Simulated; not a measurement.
A plane-wave DFT run (scalar-relativistic PAW potentials unless the input names others): input and command.

```yaml
crystal:
  lattice:
    - [-1.9767770796, 1.9767770796, 6.5601512208]
    - [1.9767770796, -1.9767770796, 6.5601512208]
    - [1.9767770796, 1.9767770796, -6.5601512208]
  atoms:
    - { symbol: K, position: [0.6476623, 0.6476623, 0.0] }
    - { symbol: K, position: [0.3523377, 0.3523377, 0.0] }
    - { symbol: Mg, position: [0.0, 0.0, 0.0] }
    - { symbol: F, position: [0.5, 0.0, 0.5] }
    - { symbol: F, position: [0.0, 0.5, 0.5] }
    - { symbol: F, position: [0.84752808, 0.84752808, 0.0] }
    - { symbol: F, position: [0.15247192, 0.15247192, 0.0] }
basis:
  ecutwfc: 420
  ecutrho_ratio: 4
kpoints:
  mp_grid: { grid: [8, 8, 8] }
hamiltonian:
  xc: pbe
scf:
  occupations: { method: gaussian, width: 0.02 }
output:
  forces: true
  eigenvalues: true
  stress: true
relax:
  adjacent_minimum: "off"
  f_tol: 0.001
  max_steps: 80
  cell: { stress_tol: 0.05 }
  max_displacement: 0.5
```

```bash
dft run input.yaml --threads 1 --pin off --max-ram 2560MiB --backend cpu --events-out ev --progress --plain --runs-dir out
```

Abridged log:
```
Pseudopotentials: kind: paw
Pseudopotential: K, paw, valence charge 9, recommended cutoff 420 eV (normal)
Pseudopotential: Mg, paw, valence charge 10, recommended cutoff 420 eV (normal)
Pseudopotential: F, paw, valence charge 7, recommended cutoff 420 eV (normal)
Functional definition: PBE
Crystal: 7 atoms, lattice volume = 102.539 Å³
Basis set: ecut = 420 eV, 2009 PW (Γ), FFT grids on a1+a3, a2+a3, a3, exchange–correlation on 54×54×96 points (8 copies of the dense FFT grid, shifted against one another)
Bands: 35, of which v1, the nominal top of the filled ones, is band 28 counted from 1 (27 counted from 0)
Symmetry: 16 space group operations
Space group: I4/mmm (ITA 139), of the structure as read, at distance tolerance 4.7e-5 Å
k-points: 59 of 512
Initial density: superposition of atomic densities (neutral atoms: chi_scale 0, normalization atom), corrected by the library's trained network
Initial wavefunctions: pseudopotential atomic-orbital guess
Functional: x = pbe(κ = 0.804, μ = 0.21951497), c = pbe(β = 0.06672455)
SCF iter   1: F=—  HF=-8243.524840 eV  |F-HF|=—  |Δ(HF+E_count)|=         —  Δρ=9.38e-4  dr2=9.74e-4  ethr=1.77e-3  ⟨swp⟩=8.2  Hψ=10175  notcnv=0  defer=3
SCF iter   2: F=—  HF=-8243.524321 eV  |F-HF|=—  |Δ(HF+E_count)|=   5.19e-4  Δρ=5.04e-4  dr2=2.00e-4  ethr=1.74e-6  ⟨swp⟩=2.8  Hψ=4515  notcnv=0  defer=123
SCF iter   3: F=—  HF=-8243.524451 eV  |F-HF|=—  |Δ(HF+E_count)|=   1.29e-4  Δρ=2.04e-4  dr2=7.17e-5  ethr=3.57e-7  ⟨swp⟩=2.1  Hψ=2735  notcnv=0  defer=123
SCF iter   4: F=—  HF=-8243.524197 eV  |F-HF|=—  |Δ(HF+E_count)|=   2.54e-4  Δρ=7.49e-5  dr2=3.16e-6  ethr=1.28e-7  ⟨swp⟩=2.0  Hψ=3533  notcnv=0  defer=123
SCF iter   5: F=—  HF=-8243.524198 eV  |F-HF|=—  |Δ(HF+E_count)|=   1.37e-6  Δρ=3.29e-5  dr2=7.29e-7  ethr=5.64e-9  ⟨swp⟩=2.0  Hψ=3500  notcnv=0  defer=123
SCF iter   6: F=—  HF=-8243.524199 eV  |F-HF|=—  |Δ(HF+E_count)|=   9.15e-7  Δρ=1.45e-5  dr2=1.13e-7  ethr=1.30e-9  ⟨swp⟩=2.0  Hψ=3589  notcnv=0  defer=123
SCF iter   7: F=-8243.524199 eV  HF=-8243.524199 eV  |F-HF|=1.11e-9  |Δ(HF+E_count)|=   5.02e-8  Δρ=5.80e-6  dr2=2.17e-8  ethr=1.79e-10  ⟨swp⟩=8.9  Hψ=8815  notcnv=0
SCF 1 converged in 7 iterations: F = -8243.524199 eV  dr2 = 2.17e-8
relax step   1: F+E_penalty+E_count = -8243.52419921 eV  Δ(F+E_penalty+E_count) = +0.000e0 eV  max|allowed force component| = 1.487e-1 eV/Å  Δτ_max = 0.0000 Å  P = +3.362 GPa  Ω = 102.539 Å³  (7 SCF iters, dr2 threshold 1.00e-7 eV, accepted)
Crystal: 7 atoms, lattice volume = 106.748 Å³
Basis set: ecut = 420 eV, 2083 PW (Γ), FFT grids on a1+a3, a2+a3, a3, exchange–correlation on 54×54×96 points (8 copies of the dense FFT grid, shifted against one another)
Initial density: handed on by an earlier stage of this run
Initial wavefunctions: those handed on with the density
SCF iter   1: F=—  HF=-8243.570869 eV  |F-HF|=—  |Δ(HF+E_count)|=         —  Δρ=6.81e-3  dr2=6.11e-2  ethr=1.08e-4  ⟨swp⟩=2.8  Hψ=11731  notcnv=0
   ...
SCF iter   3: F=—  HF=-8243.583782 eV  |F-HF|=—  |Δ(HF+E_count)|=   4.06e-6  Δρ=2.38e-5  dr2=6.17e-7  ethr=5.55e-9  ⟨swp⟩=2.0  Hψ=3156  notcnv=0
SCF iter   4: F=—  HF=-8243.583782 eV  |F-HF|=—  |Δ(HF+E_count)|=   1.21e-7  Δρ=7.62e-6  dr2=5.70e-8  ethr=1.10e-9  ⟨swp⟩=2.0  Hψ=2978  notcnv=0
SCF iter   5: F=-8243.583782 eV  HF=-8243.583782 eV  |F-HF|=6.33e-10  |Δ(HF+E_count)|=   7.94e-9  Δρ=2.96e-6  dr2=5.48e-9  ethr=1.52e-11  ⟨swp⟩=3.0  Hψ=8575  notcnv=0
SCF 9 converged in 5 iterations: F = -8243.583782 eV  dr2 = 5.48e-9
relax step   9: F+E_penalty+E_count = -8243.58378218 eV  Δ(F+E_penalty+E_count) = +3.331e-4 eV  max|allowed force component| = 1.890e-4 eV/Å  Δτ_max = 0.0008 Å  P = +0.001 GPa  Ω = 108.814 Å³  energy of the carried Pulay correction = -2.301e-3 eV  (5 SCF iters, dr2 threshold 8.51e-9 eV, accepted)
SCF iter   1: F=—  HF=-8243.586079 eV  |F-HF|=—  |Δ(HF+E_count)|=         —  Δρ=7.45e-5  dr2=8.18e-7  ethr=8.45e-8  ⟨swp⟩=3.1  Hψ=16121  notcnv=0
SCF iter   2: F=—  HF=-8243.586095 eV  |F-HF|=—  |Δ(HF+E_count)|=   1.68e-5  Δρ=3.31e-5  dr2=2.03e-7  ethr=1.46e-9  ⟨swp⟩=2.1  Hψ=3724  notcnv=0
SCF iter   3: F=—  HF=-8243.586099 eV  |F-HF|=—  |Δ(HF+E_count)|=   3.67e-6  Δρ=1.24e-5  dr2=2.02e-8  ethr=3.63e-10  ⟨swp⟩=2.1  Hψ=3007  notcnv=0
SCF iter   4: F=—  HF=-8243.586100 eV  |F-HF|=—  |Δ(HF+E_count)|=   4.57e-7  Δρ=8.96e-7  dr2=4.51e-10  ethr=3.61e-11  ⟨swp⟩=2.0  Hψ=3422  notcnv=0
SCF iter   5: F=-8243.586100 eV  HF=-8243.586100 eV  |F-HF|=8.00e-11  |Δ(HF+E_count)|=  1.33e-10  Δρ=2.51e-7  dr2=4.11e-11  ethr=1.00e-12  ⟨swp⟩=5.1  Hψ=7552  notcnv=0
SCF 10 converged in 5 iterations: F = -8243.586100 eV  dr2 = 4.11e-11
SCF converged after 5 iterations
Free energy (F): -8243.586100 eV
Harris-Foulkes:  -8243.586100 eV  (|F-HF|=8.00e-11)
Internal energy: -8243.586100 eV  (E = F + TS)
E sigma→0 (E₀):  -8243.586100 eV
Fermi energy:    4.976411 eV
--- Forces (eV/Å), atoms counted from 1 ---
  atom   1  K      0.00000000     0.00000000    -0.00018566
  atom   2  K      0.00000000     0.00000000     0.00018566
  atom   3  Mg     0.00000000     0.00000000     0.00000000
  atom   4  F      0.00000000     0.00000000     0.00000000
  atom   5  F      0.00000000     0.00000000     0.00000000
  atom   6  F      0.00000000     0.00000000     0.00011112
  atom   7  F      0.00000000     0.00000000    -0.00011112
--- Stress (GPa, compression-positive) ---
        0.019862       0.000000       0.000000
        0.000000       0.019862       0.000000
        0.000000       0.000000       0.017692
  P = ⅓ Tr σ = 0.0191 GPa (0.191 kbar)
--- Relaxed structure (8 steps of the walk, 8 accepted, 2 SCFs on fresh bases) ---
  F+E_penalty+E_count = -8243.58609956 eV   max|allowed force component| = 1.857e-4 eV/Å   (the final SCF, on the basis selected at the relaxed cell)
  cell:  # Å, volume = 108.8144 Å³
    - [-2.01887647, 2.01887647, 6.67431615]
    - [2.01887647, -2.01887647, 6.67431615]
    - [2.01887647, 2.01887647, -6.67431615]
  atoms:
    - { symbol: K, position: [0.64787507, 0.64787507, 0.0] }
    - { symbol: K, position: [0.35212492, 0.35212492, 0.0] }
    - { symbol: Mg, position: [0.0, 0.0, 0.0] }
    - { symbol: F, position: [0.5, 0.0, 0.5] }
    - { symbol: F, position: [0.0, 0.5, 0.5] }
    - { symbol: F, position: [0.84809299, 0.84809299, 0.0] }
    - { symbol: F, position: [0.15190700, 0.15190700, 0.0] }
```

Apart from outputs and empty bands, the input differs from a reference run on usual settings in relax.f_tol: 0.01 → 0.001; relax.max_displacement: not typed → 0.5; basis.ecutrho_ratio: not typed → 4. The reference, at the same start, ended its own course with a relaxed volume of 15.54 Å³/atom, pressure 0.03 GPa, largest force 0.002 eV/Å, gap on the mesh 6.41 eV. This run converged in 58 SCF iterations over all its steps (reference: 52) with an energy at zero smearing within 0.01 meV/atom of the reference's, a relaxed volume of 15.54 Å³/atom, pressure 0.02 GPa, largest force 0.000 eV/Å, gap on the mesh 6.40 eV.

It took 2.3 min on 1 thread of Arm Neoverse V2, with other jobs on the host, peak memory 0.45 GiB.